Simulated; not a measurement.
## AlN: the change of pressure with volume per atom

All results are calculated. Periodic Kohn-Sham DFT of a crystal at fixed atoms; pressure and stress are positive in compression; the energy is the free energy less that of spherical unpolarised free atoms; site moments are those in the method's own spheres, positive along +z.

Cell of the first row (space group Fm-3m, No. 225):
```
cell vectors (Å)
   0.0000     1.9376     1.9376
   1.9376     0.0000     1.9376
   1.9376     1.9376     0.0000
atoms (fractions of the cell vectors)
Al  0.00000  0.00000  0.00000
N   0.50000  0.50000  0.50000
```

Settings of every row: method all-electron PAW; functional PBE; relativity scalar; k mesh 10x10x10; filling fermi-dirac; smearing width 0.02 eV; nucleus gaussian.

Atom start moment: 0 on all atoms.

| row | volume per atom (Å³) | pressure (GPa) |
| --- | --- | --- |
| 1 | 7.275 | ? |
| 2 | 7.429 | 40.803 |
| 3 | 7.584 | 32.801 |
| 4 | 7.662 | 29.072 |
| 5 | 7.816 | 22.117 |
| 6 | 7.894 | 18.874 |
| 7 | 8.048 | 12.818 |
| 8 | 8.203 | 7.299 |

Question: what pressure should row 1 give?

Worked fit of pressure. Take u = (V_r/V)^(2/3) − 1 with V_r = 7.816 Å³ an atom, which is twice the finite (Eulerian) strain; such expansions in the strain, on which the Birch-Murnaghan equation of state is built, carry the rest volume and the bulk modulus. The shown rows have u = 0.03443, 0.02029, 0.01335, 0, -0.0066, -0.01931, -0.0317. Least squares give pressure = 22.1329 + 503.597 × u + 1121.82 × u² GPa; a straight line predicts inner rows, each left out in turn, worse (root mean square 0.41 against 0.019 GPa). The rows lie off it by 0.001, -0.012, 0.016, -0.016, 0.016, -0.009, 0.003 (root mean square 0.012 GPa). The withheld row has u = 0.04898, so the fit gives 22.1329 + 503.597 × (0.04898) + 1121.82 × (0.04898)² = 49.490 GPa.

The calculation gave 49.595 GPa. The fit lies 0.105 GPa (0.25 % of the column's range) below it; its largest miss of a shown row is 0.016 GPa. This row lies beyond the range of the fit.

Run times: 8 timed runs behind this (inputs of 2 atoms) took 2 to 2.2 s of wall time each (median 2.2 s), on one thread of Intel Xeon 6975P-C (Granite Rapids). Launch command: `dft run input.yaml --threads 1 --pin off --max-ram 3072MiB --backend cpu --events-out ev --progress --plain --runs-dir out`. The hosts were shared, and the program was a development build.
